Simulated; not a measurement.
CsCaBr3 (Pm-3m) from a database structure, relaxed with r2SCAN, was run in a PAW code under altered settings. All numbers are computed, without spin polarisation but where a row says otherwise.

```
Cs Ca Br
1.0
     5.70663    0.00000    0.00000
     0.00000    5.70663    0.00000
     0.00000    0.00000    5.70663
Cs Ca Br
1 1 3
Cartesian
  0.0000 0.0000 0.0000
  2.8533 2.8533 2.8533
  2.8533 0.0000 2.8533
  0.0000 2.8533 2.8533
  2.8533 2.8533 0.0000
```

The base run's other keys:
```yaml
kpoints:
  mp_grid: { grid: [2, 2, 2] }
hamiltonian:
  xc: hse06
scf:
  occupations: { method: fixed }
  n_extra_bands: 5
```

It takes 10 iterations with 3695 plane waves at 420 eV and 4 k points, and leaves a mean stress of +0.57 GPa. The gap over this mesh is 5.634 eV. It ran on 4 threads of Arm Neoverse N1 (shared host).

Outcomes, with energy and stress as changes against the base:

| setting | outcome | ΔF (meV/atom) | Δ mean stress (GPa) | gap on the mesh (eV) | iterations | wall time |
| --- | --- | --- | --- | --- | --- | --- |
| scf.exx.singularity: wigner_seitz | converged | 0.0 | 0.0 | 5.634 | 10 | 14 s |
| PBE hybrid, exx coeff 1.5, omega 0.2078 1/Å | refused | – | – | – | – | 0.04 s |
| scf.convergence.dr2_threshold: 0.0001 | converged, warned | 0.0 | 0.0 | 5.634 | 13 | 14 s |

A dash marks a value that wasn't obtained or can't be compared. Stress is positive in compression. The base took 15 s. The base's mesh is coarse for a hybrid, so its own values aren't converged.

- PBE hybrid, exx coeff 1.5, omega 0.2078 1/Å. The program doesn't start. Error: invalid value for `hamiltonian.xc.exx.coeff`: must be finite and in (0, 1]; got 1.5
- scf.convergence.dr2_threshold: 0.0001. It converges in 13 iterations against the base's 10. Even so loose a threshold leaves the results unchanged here, which can't be counted on. Warned: force scf threshold loose.

Within 1 meV an atom, 0.1 GPa and 0.005 eV of the base stay: scf.exx.singularity: wigner_seitz; scf.convergence.dr2_threshold: 0.0001.

The runs are scalar-relativistic, without spin-orbit coupling.

The meshes of the hybrids are coarse, so their gaps aren't converged to the digits shown.
